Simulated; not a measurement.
The calculation used DFT PBE, scalar-relativistic, plane waves, PAW. Settings: cutoff 420 eV, Γ-centred meshes spaced at most about 0.3 Å⁻¹, and about 0.25 Å⁻¹ or finer for metals (2π included), Gaussian smearing. No spin polarisation in the final relaxations.

All energies are static (0 K, no zero-point motion).

Two relaxed structures of ZrTiN2:

A.

```
Zr Ti N
1.0
     3.15073    0.00000    0.00000
     0.00000    3.15073    0.00000
     0.00000    0.00000    4.43519
Zr Ti N
1 1 2
Cartesian
  0.0000 0.0000 0.0000
  1.5754 1.5754 2.2176
  0.0000 0.0000 2.2176
  1.5754 1.5754 0.0000
```

B.

```
Zr Ti N
1.0
     3.38576    0.00000    0.00000
     0.00000    6.78440    0.00000
     0.00000    0.00000    4.76612
Zr Ti N
2 2 4
Direct
  0.00000 0.63327 0.37861
  0.50000 0.36673 0.87861
  0.00000 0.11985 0.37351
  0.50000 0.88015 0.87351
  0.00000 0.89051 0.64029
  0.50000 0.63732 0.10761
  0.50000 0.10949 0.14029
  0.00000 0.36268 0.60761
```

Task: Which would you expect to be lower, and how large is the difference?

Result: A is lower, by 267 meV/atom. A has Zr and Ti ordered on rock salt sites, space group P4/mmm (No. 123), 11.0 Å³/atom and no gap on its mesh; B has Zr and Ti ordered on zinc blende sites, space group Pmn2_1 (No. 31), 13.7 Å³/atom and no gap. Counting N atoms around Ti and Zr (those within 1.25 times the shortest such distance or 1.15 times the sum of covalent radii), A has Zr 6, Ti 6 and B has Zr 4, Ti 4. The denser one is the lower, and pressure would at first widen the difference. In A, around Zr lie 6 N at 2.22–2.23 Å, 8 Ti at 3.14 Å and 4 Zr at 3.15 Å; around Ti lie 6 N at 2.22–2.23 Å, 8 Zr at 3.14 Å and 4 Ti at 3.15 Å; N on its first site has 2 Zr at 2.22 Å and 4 Ti at 2.23 Å; 1 more site not described. In B, around Zr lie 4 N at 2.13–2.15 Å, 6 Ti at 3.30–3.48 Å and 6 Zr at 3.39–3.44 Å; Ti is surrounded by 4 N at 1.99–2.03 Å, 6 Zr at 3.30–3.48 Å and 6 Ti at 3.35–3.39 Å; around N on its first site lie 3 Ti at 2.01–2.03 Å and 1 Zr at 2.15 Å; 1 more site not described. Origin: A is a Materials Project cell, relaxed; B was invented. A third cell relaxed alike, in R-3m (a Materials Project cell), lies 27 meV/atom below the lower of the two.

Timing: 3 of the runs behind this (PBE cell relaxation; inputs of 4 to 8 atoms) took 70 s to 5.6 min of wall time each, on one thread of Intel Xeon Platinum 8259CL (Skylake/Cascade Lake). Launch command: `dft run input.yaml --threads 1 --pin off --max-ram 2560MiB --backend cpu --events-out ev --progress --plain --runs-dir out`. The hosts were shared with other jobs. The program was a development build.
